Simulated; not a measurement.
**Two runs on Ac**

The geometry is COD entry 9008458, unchecked; take it as a test cell. The listed cell was then made from it by scaling, straining or moving an atom.

First run: DFT, PBE, all-electron PAW with datasets made for the crystal, scalar-relativistic.

```yaml
crystal:
  lattice:
    - [0.0, 2.6017520517, 2.6017520517]
    - [2.6017520517, 0.0, 2.6017520517]
    - [2.6017520517, 2.6017520517, 0.0]
  atoms:
    - { symbol: Ac, position: [0.0, 0.0, 0.0] }
kpoints:
  mp_grid: { grid: [11, 11, 11] }
scf:
  occupations: { method: fermi_dirac, width: 0.05 }
hamiltonian:
  xc: pbe
  pseudopotentials: { kind: all_electron, datasets: crystal }
output:
  forces: true
  stress: true
  eigenvalues: true
  efg: { contact_densities: true }
```

Result: converged; pressure 9.29 GPa; 7 SCF iterations.

Spin–orbit coupling is left out, though it moves levels of the heavy atoms by tenths of an eV or more.

A second input differs as follows:

```diff
@@ -9,5 +9,5 @@
   mp_grid: { grid: [11, 11, 11] }
 scf:
-  occupations: { method: fermi_dirac, width: 0.05 }
+  max_iter: 100
 hamiltonian:
   xc: pbe
```

What is wrong with it, and what does the program do?

The fault is no occupation method. The run refused before any iteration. The log ends:
```
Error: YAML parse error: `scf.occupations.method` is required: fixed only where the cell keeps a band gap throughout the run, explicit beside scf.occupations.values (under evaluate: without them), else a smearing such as fermi_dirac (scf.occupations.width is optional; its entry in the input reference gives the default)
```
